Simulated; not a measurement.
## A film clamped to a substrate in CaCl2

These are results of DFT r2SCAN, scalar-relativistic, plane waves, PAW, not measurements. Settings: plane waves to 500 eV, k-mesh 6×6×6 (Γ-centred), Gaussian smearing 0.05 eV. No spin polarisation. Energies are free energies at this smearing, counted from the undisturbed cell; pressure is positive in compression.

The starting cell (as given, not relaxed at this level; it stands at -0.2 GPa; this fluorite-type form isn't the usual structure):

```
Ca Cl
1.0
     0.00000    3.35497    3.35497
     3.35497    0.00000    3.35497
     3.35497    3.35497    0.00000
Ca Cl
1 2
Direct
  0.00000 0.00000 0.00000
  0.25000 0.25000 0.25000
  0.75000 0.75000 0.75000
```

The cell (3 atoms, V0 = 75.53 Å³) is strained by p along both x and y and by q along z, fractional coordinates fixed. τp = (1/V0) ∂E/∂p = (σxx + σyy)(1 + p)(1 + q) and τq = (1/V0) ∂E/∂q = σzz(1 + p)², with tension positive.

```csv
p,q,ΔE (meV/atom),τp (GPa),τq (GPa)
0.000,0.000,0.00,0.35,0.18
-0.030,0.000,15.39,-7.17,-0.95
0.030,0.000,16.24,6.30,0.98
0.000,-0.030,6.37,-0.69,-2.98
0.000,0.030,7.18,1.23,2.79
```

Task: Get the second derivatives of the energy density.

Result: Central differences give A = ∂τp/∂p = 225 GPa (C11 + C22 + 2 C12), C = ∂τq/∂q = 96 GPa (C33) and the cross term B = ∂τq/∂p = 32 GPa (C13 + C23); ∂τp/∂q = 32 GPa must equal B, and any difference shows higher-order terms. Steps this large leave an error of some per cent of A or C in all of these, which can swamp a small B. The ions are clamped. In a cubic crystal C11 = C = 96, C12 = B/2 = 16.1 GPa and A should be 2(C11 + C12) = 225 GPa; the bulk modulus is (C11 + 2 C12)/3 = 43 GPa.

Task: A film of this crystal grows with z along the normal on a substrate that imposes p. How does its thickness respond, and what does the misfit cost?

Result: Count p and q from the stress-free cell. A free surface needs τq = 0, so q = −(B/C) p = -0.33 p. The energy density left is (A − B²/C) p²/2 = M p², with the biaxial modulus M = 107 GPa; a misfit of 1 % costs 1.68 meV/atom, against 1.76 meV/atom if the thickness were held.

At p = -0.030 the energies along q are 27.5 (q = -0.030), 15.4 (q = 0.000), 17.7 (q = 0.030) meV/atom.

Task: Does the linear rule hold at this misfit?

Result: A parabola through the lowest point and its neighbours has its minimum at q = 0.010, 14.6 meV/atom. With the stress left in the starting cell, τp0 and τq0, linear elasticity gives q = −(τq0 + Bp)/C = 0.008 and E = V0(τp0 p + τq0 q + Ap²/2 + Bpq + Cq²/2)/N = 13.7 meV/atom. The two agree within a tenth in energy.

Run times: 8 of the runs behind this (r2SCAN single point; inputs of 3 atoms) took 3.1 to 5.1 s of wall time each (median 4.8 s), on one thread (processor not recorded). The program was a development build.
